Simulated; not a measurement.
A crystal relaxed with r2SCAN in a PAW code has space group P6_3/mmc (No. 194) and a = 3.112 Å, c = 7.595 Å.

| atom | site | x | y | z |
| --- | --- | --- | --- | --- |
| Li | 2a | 0.0000 | 0.0000 | 0.0000 |
| Li | 2c | 0.3333 | 0.6667 | 0.2500 |
| Xx | 4f | 0.3333 | 0.6667 | 0.6494 |

r2SCAN gives an indirect gap of 2.83 eV, from Γ–M (0.21 of the way from Γ) to Γ; the least direct gap is 2.84 eV at Γ. Least and direct gap differ so little that the kind isn't settled. With HSE06 the valence top lies at Γ–M (0.21 of the way from Γ) and the conduction bottom at Γ, 4.436 eV higher; the smallest vertical gap, at Γ, is 4.443 eV. Least and direct gap differ so little that the kind isn't settled. Meshes: r2SCAN 12×12×4, HSE06 6×6×2. r2SCAN's ε∞ is 2.5 along x and y, 3.6 along z.

**Question.** Which element is Xx?
A. S
B. O
C. Se
D. Te

**Answer.** B. Xx is O: Li2O2 (P6_3/mmc) from a database of computed structures. Li is surrounded by 6 O at 2.12 Å; Li is surrounded by 6 O at 1.95 Å; O is surrounded by 1 O at 1.53 Å and 6 Li at 1.95–2.12 Å.

The values are computed, spin-unpolarised, and not measurements.

Where an edge lies off the special points, it is a point of the mesh or the k point where a search put PBE's edge or least direct gap, reused for the other functionals, whose own edges may lie a little apart.

The meshes of the hybrids are coarse, so their gaps aren't converged to the digits shown.

Cost: 8 timed runs behind this (inputs of 8 atoms) took 1.3 to 63 s of wall time each (median 13 s), on 4 threads of Intel Xeon Platinum 8488C (Sapphire Rapids). Among them: PBE band structure, 1.8 s; r2SCAN single point, 3 s; PBE relaxation, 11 s; r2SCAN relaxation, 16 s; HSE06 single point, 23 s. This isn't a like-for-like benchmark. The hosts were shared, and the program was a development build.
